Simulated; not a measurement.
Superlattices of relaxed bulk BiTe (Fm-3m, 32.68 Å³/atom, gap on the mesh 0.00 eV) and InTe in the same structure; m/n counts planes of the exchanged element, first for BiTe. Cell and atoms are relaxed, and the formation energy counts from both relaxed end members.

Method: DFT PBEsol, scalar-relativistic, plane waves, PAW.

Cutoff 420 eV; k points 12×12×2 on the computed 12-atom cell (Γ-centred); Gaussian smearing, width 0.10 eV; no spin polarisation.

Start (5/1 along [111]):

```
CELL_PARAMETERS angstrom
4.49354 0.00000 0.00000
-2.24677 3.89152 0.00000
0.00000 0.00000 22.01374
ATOMIC_POSITIONS crystal
Bi 0.00000 0.00000 0.00000
Te 0.00000 0.00000 0.25000
Bi 0.33333 0.66667 0.16667
Te 0.66667 0.33333 0.08333
Bi 0.66667 0.33333 0.33333
Te 0.33333 0.66667 0.41667
Bi 0.00000 0.00000 0.50000
Te 0.00000 0.00000 0.75000
Bi 0.33333 0.66667 0.66667
Te 0.66667 0.33333 0.58333
In 0.66667 0.33333 0.83333
Te 0.33333 0.66667 0.91667
```

Problem. What does the relaxation give?

Solution. The free energy falls by 16 meV/atom.

| Property | Result |
| --- | --- |
| formation energy (meV/atom) | -13.6 |
| volume (Å³/atom) | 31.97 |
| gap on the mesh (eV) | 0 |

Relaxed structure:
```xyz
12
Lattice="4.7274 0.0000 0.0000 -2.3637 4.0941 0.0000 0.0000 0.0000 19.8229" Properties=species:S:1:pos:R:3 pbc="T T T"
Bi    0.0000    0.0000   -0.0435
Te    0.0000    0.0000    4.9618
Bi    0.0000    2.7294    3.3089
Te    2.3637    1.3647    1.6656
Bi    2.3637    1.3647    6.6076
Te    0.0000    2.7294    8.2535
Bi    4.7274    0.0000    9.9064
Te    0.0000    0.0000   14.8390
Bi    0.0000    2.7294   13.2588
Te    2.3637    1.3647   11.5497
In    2.3637    1.3647   16.5191
Te    0.0000    2.7294   18.1993
```

Spin-orbit coupling is left out, which matters for the bands of heavy elements.

Small energy differences in metals hang on the k mesh (about 10 mJ/m² or 1 to 2 meV/atom on the mesh of the relaxation).

It took 5.5 min on 2 threads of Intel(R) Xeon(R) 6975P-C (Granite Rapids), with other jobs on the host, peak memory 1.6 GiB.